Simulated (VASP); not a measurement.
# Ga3Se (Pm-3m) in VASP: equation of state, part 2 of 2

VASP 6.6.1. The steps go on from the part before.

### Step 4. Equation of state, PBEsol, 21.34 Å³/atom (volume scaled by 0.98)

Contents of INCAR:

```
PREC     = Accurate       # precision mode
ENCUT    = 520            # plane-wave cutoff, eV
EDIFF    = 1E-7           # SCF threshold, eV
ISMEAR   = -1             # smearing method
SIGMA    = 0.05           # smearing width, eV
LREAL    = F              # projectors in reciprocal space
LASPH    = T              # aspherical terms in the spheres
NELM     = 60             # most SCF steps
ALGO     = Normal         # electronic algorithm
ISIF     = 2              # what is computed and relaxed
LWAVE    = F              # write WAVECAR
LCHARG   = F              # write CHGCAR
GGA      = PS             # functional
NBANDS   = 30             # bands
```

Contents of KPOINTS:

```
regular mesh
0
Gamma
  6 6 6
```

Contents of POSCAR:

```
Ga3Se
1.0
    4.4027160164      0.0000000000      0.0000000000
    0.0000000000      4.4027160164      0.0000000000
    0.0000000000      0.0000000000      4.4027160164
Se Ga
1 3
Direct
    0.0000000000      0.0000000000      0.0000000000
    0.5000000000      0.5000000000      0.0000000000
    0.5000000000      0.0000000000      0.5000000000
    0.0000000000      0.5000000000      0.5000000000
```

Potentials or basis: VASP PAW PBE potentials, release 64 (Se, Ga_d).

Run with:

```console
$ cat potpaw_PBE.64/Se/POTCAR potpaw_PBE.64/Ga_d/POTCAR > POTCAR
$ mpirun -np 1 vasp_std > vasp.out
```

OUTCAR:

```text
PREC = Accurate
   ENCUT = 520
   EDIFF = 1E-7
   ISMEAR = -1
   LREAL = F
   LASPH = T
   NELM = 60
   ISIF = 2
   GGA = PS

 Found     20 irreducible k-points:

 Following reciprocal coordinates:
            Coordinates               Weight
  0.000000  0.000000  0.000000      1.000000
  0.166667  0.000000  0.000000      6.000000
  0.333333  0.000000  0.000000      6.000000
  0.500000  0.000000  0.000000      3.000000
[... 277 lines left out ...]

  FORCE on cell =-STRESS in cart. coord.  units (eV):
  Direction    XX          YY          ZZ          XY          YZ          ZX
  --------------------------------------------------------------------------------------
  -------------------------------------------------------------------------------------
  Total       -1.5273865     -1.5273865     -1.5273865      0.0000000     -0.0000000      0.0000000
  in kB      -28.6746095    -28.6746095    -28.6746095      0.0000000     -0.0000000      0.0000000
  external PRESSURE =     -28.6746095 kB  Pullay stress =       0.0000000 kB

 VOLUME and BASIS-vectors are now :
 -----------------------------------------------------------------------------
  energy-cutoff  :      520.00
  volume of cell :       85.34
      direct lattice vectors                 reciprocal lattice vectors
     4.402716016  0.000000000  0.000000000     0.227132524  0.000000000  0.000000000
     0.000000000  4.402716016  0.000000000     0.000000000  0.227132524  0.000000000
     0.000000000  0.000000000  4.402716016     0.000000000  0.000000000  0.227132524

 POSITION                                       TOTAL-FORCE (eV/Angst)
 -----------------------------------------------------------------------------------
      0.00000      0.00000      0.00000         0.000000      0.000000      0.000000
      2.20136      2.20136      0.00000         0.000000      0.000000      0.000000
      2.20136      0.00000      2.20136         0.000000      0.000000      0.000000
      0.00000      2.20136      2.20136         0.000000      0.000000      0.000000
 -----------------------------------------------------------------------------------
    total drift:                                0.000000      0.000000      0.000000

  FREE ENERGIE OF THE ION-ELECTRON SYSTEM (eV)
  ---------------------------------------------------
  free  energy   TOTEN  =       -13.9827350968 eV

  energy  without entropy=      -13.9727462893  energy(sigma->0) =      -13.97774069
```

stdout:

```text
POSCAR found type information on POSCAR SeGa
 POSCAR found :  2 types and       4 ions
 scaLAPACK will be used
 -----------------------------------------------------------------------------
|                                                                             |
|                                                                             |
|     You enforced a specific xc type in the INCAR file but a different       |
|     I HOPE YOU KNOW WHAT YOU ARE DOING!                                     |
|                                                                             |
 -----------------------------------------------------------------------------

 LDA part: xc-table for (Slater+PW92), standard interpolation
 POSCAR, INCAR and KPOINTS ok, starting setup
 FFT: planning ... GRIDC
 FFT: planning ... GRID_SOFT
 FFT: planning ... GRID
 WAVECAR not read
 entering main loop
```

Run time: 33 s. Hardware: 1 thread of AMD EPYC 9R45 (Zen 5), shared host; peak memory 0.19 GiB.

What came out:

| Quantity | Value |
| --- | --- |
| Free energy | -13.9827 eV |
| Pressure | -2.9 GPa |
| Band gap on the k mesh | none (metal or under the smearing width) |

Caveat: the PAW data sets were made with another functional, which shifts forces and pressure a little.

### Step 5. Equation of state, PBEsol, 22.21 Å³/atom (volume scaled by 1.02)

INCAR is that of step 4.

KPOINTS is that of step 4.

Contents of POSCAR:

```
Ga3Se
1.0
    4.4618199283      0.0000000000      0.0000000000
    0.0000000000      4.4618199283      0.0000000000
    0.0000000000      0.0000000000      4.4618199283
Se Ga
1 3
Direct
    0.0000000000      0.0000000000      0.0000000000
    0.5000000000      0.5000000000      0.0000000000
    0.5000000000      0.0000000000      0.5000000000
    0.0000000000      0.5000000000      0.5000000000
```

Run with:

```console
$ cat potpaw_PBE.64/Se/POTCAR potpaw_PBE.64/Ga_d/POTCAR > POTCAR
$ mpirun -np 1 vasp_std > vasp.out
```

It took 30 s on 1 thread of AMD EPYC 9R45 (Zen 5), shared host; peak memory 0.19 GiB.

It converged, with:

```yaml
Free_energy: -13.9058 eV
Pressure: -4.2 GPa
Band_gap_on_the_k_mesh: none (metal or under the smearing width)
```

Caveat: the PAW data sets were made with another functional, which shifts forces and pressure a little.

### Step 6. Equation of state, PBEsol, 22.64 Å³/atom (volume scaled by 1.04)

INCAR is that of step 5.

KPOINTS is that of step 5.

Contents of POSCAR:

```
Ga3Se
1.0
    4.4907935969      0.0000000000      0.0000000000
    0.0000000000      4.4907935969      0.0000000000
    0.0000000000      0.0000000000      4.4907935969
Se Ga
1 3
Direct
    0.0000000000      0.0000000000      0.0000000000
    0.5000000000      0.5000000000      0.0000000000
    0.5000000000      0.0000000000      0.5000000000
    0.0000000000      0.5000000000      0.5000000000
```

Potentials or basis: VASP PAW PBE potentials, release 64 (Se, Ga_d).

Run with:

```console
$ cat potpaw_PBE.64/Se/POTCAR potpaw_PBE.64/Ga_d/POTCAR > POTCAR
$ mpirun -np 1 vasp_std > vasp.out
```

It took 31 s on 1 thread of AMD EPYC 9R45 (Zen 5), shared host; peak memory 0.19 GiB.

Results (log left out):

- Free energy: -13.8576 eV
- Pressure: -4.7 GPa
- Band gap on the k mesh: none (metal or under the smearing width)

Caveat: the PAW data sets were made with another functional, which shifts forces and pressure a little.

### Step 7. Equation of state, PBEsol, 23.08 Å³/atom (volume scaled by 1.06)

INCAR is that of step 6.

KPOINTS is that of step 6.

Contents of POSCAR:

```
Ga3Se
1.0
    4.5193981489      0.0000000000      0.0000000000
    0.0000000000      4.5193981489      0.0000000000
    0.0000000000      0.0000000000      4.5193981489
Se Ga
1 3
Direct
    0.0000000000      0.0000000000      0.0000000000
    0.5000000000      0.5000000000      0.0000000000
    0.5000000000      0.0000000000      0.5000000000
    0.0000000000      0.5000000000      0.5000000000
```

Run with:

```console
$ cat potpaw_PBE.64/Se/POTCAR potpaw_PBE.64/Ga_d/POTCAR > POTCAR
$ mpirun -np 1 vasp_std > vasp.out
```

Run time: 30 s. Hardware: 1 thread of AMD EPYC 9R45 (Zen 5), shared host; peak memory 0.19 GiB.

It converged, with:

| Property | Result |
| --- | --- |
| Free energy | -13.8042 eV |
| Pressure | -5.2 GPa |
| Band gap on the k mesh | none (metal or under the smearing width) |

Caveat: the PAW data sets were made with another functional, which shifts forces and pressure a little.

### Step 8. Equation of state, PBEsol

Potentials or basis: VASP PAW PBE potentials, release 64 (Se, Ga_d).

This step only gathers the single runs of the series.

Results:

```yaml
Equilibrium_volume: "19.97 Å³/atom (rough: see the caveat)"
Bulk_modulus: 51 GPa (rough)
```

Energy against volume, from the lowest point:
| volume (Å³/atom) | energy (meV/atom) |
| --- | --- |
| 20.465 | 0.00 |
| 20.900 | 4.45 |
| 21.335 | 11.18 |
| 21.771 | 19.92 |
| 22.206 | 30.42 |
| 22.642 | 42.45 |
| 23.077 | 55.83 |

Caveat: the minimum lies near or beyond the end of the volumes run; the PAW data sets were made with another functional, which shifts forces and pressure a little.
